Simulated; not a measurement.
**Competing spin states in KCrO2**

```
CELL_PARAMETERS angstrom
3.04425 1.75760 11.92813
-1.52212 0.87880 5.96407
0.00000 -1.75760 5.96407
ATOMIC_POSITIONS crystal
K 0.00000 0.00000 0.00000
Cr 0.25000 0.50000 0.50000
O 0.11205 0.22410 0.22410
O 0.38795 0.77590 0.77590
K 0.50000 0.00000 0.00000
Cr 0.75000 0.50000 0.50000
O 0.61205 0.22410 0.22410
O 0.88795 0.77590 0.77590
```

Computed with plane-wave PAW DFT: PBE, 420 eV cutoff, 4×8×8 Γ-centred mesh, fermi-dirac occupations of width 0.050 eV. The atoms are fixed and numbered as listed; spin is collinear, without spin-orbit coupling.

Different starts of the self-consistent cycle ended in different solutions. Their moments in μB:

```csv
state,Cr2,Cr6,other atoms together,size of the net moment a cell
A,0.00,0.00,0.00,0.00
B,2.44,2.44,0.07,6.00
C,2.37,-2.37,0.00,0.00
```

Site moments are taken in small spheres that don't touch (radius about 0.4 of the atom's shortest bond), so those of the magnetic atoms read low, and they needn't add up to the net moment. State A was run without spin polarisation.

Question: Rank the states by energy at zero smearing.

Answer: State C (antiparallel, compensated) is lowest; B (parallel moments) lies 8.5 meV above it, A (without moments) lies 343 meV above it, all counted an atom of the cell.

Question: What do states B and C say about the exchange?

Answer: Between B and C the moments keep their size (2.44 against 2.37 μB in the mean), so the difference mostly measures the exchange between the flipped sites: the antiparallel order gains 34 meV for each Cr atom. The nearest flipped pair stands 3.04 Å apart. Flipped pairs are linked through O; the widest Cr–O–Cr angle among the nearer links is 97°, at 3.04 Å between the metal atoms. Links near a right angle give weak superexchange that is often ferromagnetic, yet here the antiparallel order wins.

Question: How much does the cell gain by forming moments?

Answer: 343 meV an atom of the cell, or 1371 meV for each Cr atom, against state A, which has none. A run without spin would miss this and give wrong energies and forces. That state isn't the paramagnet, which keeps its moments, so this is no ordering energy.

The cell is that of a Crystallography Open Database entry, unchanged but doubled along one cell vector so that moments can oppose.

Caveats: only orders that fit this cell and collinear spins were tried, so the true order may need a larger cell or canted moments; atoms and cell are not relaxed, and each state would relax in its own way; semilocal functionals without U often misplace the states of 3d oxides, halides and chalcogenides; the k mesh is coarse, so differences of a few meV are uncertain where a state is a metal; one start a pattern, so a lower state of the same pattern may exist; the nearest magnetic atoms form triangles, which frustrates antiparallel coupling, so the true order may be non-collinear or need another cell.
